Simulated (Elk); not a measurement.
## Core levels of Zn

```
Zn
1.0
     0.00000    1.96478    1.96478
     1.96478    0.00000    1.96478
     1.96478    1.96478    0.00000
Zn
1
Direct
  0.00000 0.00000 0.00000
```

Structure from Materials Project entry mp-2646972 (possibly hypothetical), not relaxed further.

Level of theory: Elk 11.2.3 with local patches, DFT, PBE, all-electron APW+lo, Dirac cores, scalar-relativistic bands.

The runs use a Γ-centred 14×14×14 k mesh, Fermi–Dirac smearing of 0.0544 eV, R·Kmax = 8 on the mean sphere radius, lmax = 10, no spin polarisation; no run of a second program bears this one out, and levels, gaps and moments can depend on Elk's basis and start.

Levels are Kohn–Sham eigenvalues in eV below the Fermi level. Cores are solved by the Dirac equation on point nuclei, without Breit or QED terms; the bands are scalar-relativistic. These are initial-state values: measured binding energies are usually larger (except deep s levels of the heaviest atoms), while splittings and shifts carry over better.

Zn (sphere radius 2.40 bohr, 28.92 e inside): 1s 9520.7, 2s 1155.27, 2p1/2 1017.04, 2p3/2 993.17, 3s 126.43

Question: What are the spin–orbit splittings of the core shells of Zn?

Answer: 2p 23.9 eV.

Shifts from these values (positive: deeper below the Fermi level) under changes of the run:

```
                 change  Zn 1s (eV)  Zn 3s (eV)
volume scaled by 0.9405       +0.13       +0.15
  volume scaled by 1.03       -0.06       -0.07
  volume scaled by 0.94       +0.13       +0.16
  volume scaled by 0.98       +0.04       +0.05
  volume scaled by 1.01       -0.02       -0.02
  volume scaled by 1.04       -0.08       -0.10
  volume scaled by 0.96       +0.09       +0.10
  volume scaled by 0.99       +0.02       +0.02
  volume scaled by 1.02       -0.04       -0.05
  volume scaled by 1.06       -0.12       -0.14
```

Time and hardware: 11 timed runs behind this took 16 to 36 s of wall time each (median 17 s), on one thread of Arm Neoverse N1 or Intel Xeon Platinum 8488C (Sapphire Rapids), where recorded. Launch command of the longest: `OMP_NUM_THREADS=1 elk`. Some hosts were shared, so the times are rough.
